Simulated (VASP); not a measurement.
# WO3 in VASP: convergence with k mesh

The system is WO3.

```
CELL_PARAMETERS angstrom
5.30310 0.00000 0.00000
0.00000 5.30310 0.00000
0.00000 0.00000 3.93480
ATOMIC_POSITIONS crystal
W 0.00000 0.50000 0.06640
W 0.50000 0.00000 0.93360
O 0.00000 0.50000 0.50600
O 0.50000 0.00000 0.49400
O 0.25000 0.25000 0.00000
O 0.75000 0.25000 0.00000
O 0.75000 0.75000 0.00000
O 0.25000 0.75000 0.00000
```

```yaml
Program: VASP 6.6.1
Task: single point
Functional: r2SCAN
Potentials_or_basis: VASP PAW PBE potentials, release 64 (W_sv, O_h)
Cutoff: 900 eV
k_mesh: 1 × 1 × 2
Occupations: gaussian, width 0.02 eV
Spin: no spin polarisation
```

These are the settings of the first run; the series varies k mesh, with any setting tied to it.

Hardware: 1 thread of Intel(R) Xeon(R) Platinum 8259CL CPU @ 2.50GHz (Skylake/Cascade Lake), with other jobs on the host.

```
   k mesh  energy less the tightest run, at zero smearing (meV/atom)  pressure (GPa)  largest force (eV/Å)  gap on the mesh (eV)  SCF cycles  CPU time (s)  peak memory (GiB)
1 × 1 × 2                                                     688.82           11.41                 1.043                 0.044          29           190               0.37
2 × 2 × 2                                                      94.08            5.00                 0.259                 0.855          23           320               0.39
2 × 2 × 3                                                      40.96            4.45                 0.765                 0.853          23           330               0.39
3 × 3 × 4                                                       5.69            4.06                 0.904                 0.937          24           480               0.41
4 × 4 × 5                                                       1.10            4.05                 0.931                 0.953          24           870               0.46
5 × 5 × 6                                                       0.25            4.04                 0.938                 0.956          24          1200               0.49
6 × 6 × 8                                                       0.03            4.05                 0.940                 0.957          24          2300               0.63
7 × 7 × 9                                                       0.00            4.03                 0.940                 0.958          24          2600               0.62
```

Against the tightest run, the energy stays within 1 meV/atom from 5 × 5 × 6 on; the pressure stays within 0.1 GPa from 3 × 3 × 4 on; the largest force stays within 0.005 eV/Å from 5 × 5 × 6 on; the gap on the mesh stays within 0.01 eV from 4 × 4 × 5 on. Meshes of other sizes hit other points, so gaps and Fermi surfaces needn't settle smoothly. The tightest run that finished is the yardstick and may itself not be fully converged.

Caveat, for the tightest run too: the cutoff is under 1.25 times the usual one of these potentials, so pressure, stress and relaxed cells hold a basis-set (Pulay) error; the PAW data sets were made with another functional, which shifts forces and pressure a little; spin-orbit coupling is left out, which moves the levels of the heavy elements; an odd mesh through Γ misses points on the zone boundary, where band edges often lie; the cell was measured hot, at 1200 K.
